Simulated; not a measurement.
# MoRu: do energies and stresses tell the same story?

All numbers below come from DFT PBE, scalar-relativistic, plane waves, PAW.

Settings: cutoff 420 eV, Γ-centred mesh 18×18×10 on the computed 2-atom cell, Gaussian smearing of 0.10 eV; no spin polarisation.

Relaxed cell: P-6m2, a = 2.770 Å, b = 2.770 Å, c = 4.444 Å, α = 90.00°, β = 90.00°, γ = 120.00°, 2 atoms in the primitive cell. Whether it is the stable form of this composition wasn't checked.

Energies at zero smearing and pressures from the stress tensor, at volumes with shape and atoms relaxed:
```
V (Å³/atom) E − E(first) (meV/atom) P (GPa)
     12.996                     0.00    46.95
     13.439                  -108.93    32.20
     13.882                  -180.20    19.67
     14.325                  -219.48     9.03
     14.768                  -231.60     0.01
     15.211                  -220.68    -7.65
     15.654                  -190.27   -14.12
     16.245                  -124.53   -21.22
```

Check P = −dE/dV between neighbouring volumes, and get the bulk modulus from the pressures alone.

With 1 eV/Å³ = 160.2 GPa:
| middle V (Å³/atom) | −ΔE/ΔV (GPa) | mean P (GPa) |
| --- | --- | --- |
| 13.218 | 39.392 | 39.576 |
| 13.661 | 25.775 | 25.939 |
| 14.104 | 14.203 | 14.355 |
| 14.547 | 4.382 | 4.520 |
| 14.990 | -3.947 | -3.821 |
| 15.433 | -10.998 | -10.886 |
| 15.950 | -17.831 | -17.673 |

The two differ by 0.18 GPa at most. The mean of two end pressures misses the average over a step by about ΔV² P″/12, up to 0.20 GPa here; with that taken off 0.02 GPa remains. Around V = 14.768 Å³/atom, the two neighbours give B = −V ΔP/ΔV = 14.768 × 16.68 / 0.886 = 278.0 GPa, against B0 = 276.4 GPa from the Birch–Murnaghan fit of the energies.

Wall-clock times with 2 atoms in the input, where recorded: PBE single point, 25 s on one thread of Intel Xeon 6975P-C (Granite Rapids); PBE cell relaxation, 32 s on one thread of Intel Xeon 6975P-C (Granite Rapids); PBE fixed-volume relaxation (7 runs), 70 to 94 s each on one thread (processor not recorded). Launch command: `dft run input.yaml --threads 1 --pin off --max-ram 2560MiB --backend cpu --events-out ev --progress --plain --runs-dir out`. Each time covers all that its run computed. Some hosts were shared with other jobs. The program was a development build.
